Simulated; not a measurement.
# YbSi2 under changes of volume

One of the cells (16.823 Å³/atom); the others are scaled copies at fixed shape and fractional positions:

```
Yb Si
1.0
     3.77100    0.00000    0.00000
    -1.88550    3.26578    0.00000
     0.00000    0.00000    4.09800
Yb Si
1 2
Cartesian
  0.0000 0.0000 0.0000
  1.8855 1.0886 2.0490
  0.0000 2.1772 2.0490
```

```yaml
Program: an electronic-structure code
Functional: PBEsol
Potentials_or_basis: built-in PAW
Cutoff: "420 eV (not typed: the program's choice for these potentials)"
k_mesh: 8 × 8 × 7
Occupations: fermi-dirac, width 0.05 eV
Spin: collinear spin, ferromagnetic start
Starting_moments: "[1.0, 0.0, 0.0] μB"
```

```tsv
volume (Å³/atom)	energy over the lowest point (meV/atom)	pressure (GPa)
15.813	146.56	20.9
16.150	106.61	17.3
16.486	73.70	14.2
16.823	47.15	11.3
17.159	?	?
17.496	10.83	6.3
17.832	0.00	4.2
```

**Question.** What does the run at 17.159 Å³/atom give?

**Answer.** Energy over the lowest point 26.38 meV/atom; pressure 8.7 GPa.

Worked out: A Birch-Murnaghan fit of order 3 (a polynomial in V^(-2/3)) to the other rows has no minimum within the range. It gives 26.40 meV/atom at 17.159 Å³/atom, against the run's 26.38, and -dE/dV = 8.6 GPa, against 8.7.

Energies are extrapolated to zero smearing.

Caveats: without U or exact exchange the f levels are misplaced, which can shift volumes; the PAW data sets come from PBE, with cores solved anew for the run's functional, which leaves a small shift of forces and pressure; the starting moments weren't kept.

Time and hardware: 6 timed runs behind this (PBEsol single point; inputs of 3 atoms) took 5.7 to 7.3 s of wall time each (median 6.7 s), on one thread of Intel Xeon at 2.3 GHz. Launch command: `dft run input.yaml --threads 1 --pin off --max-ram 3584MiB --backend cpu --events-out ev --progress --plain --runs-dir out`. The hosts were shared, and the program was a development build.
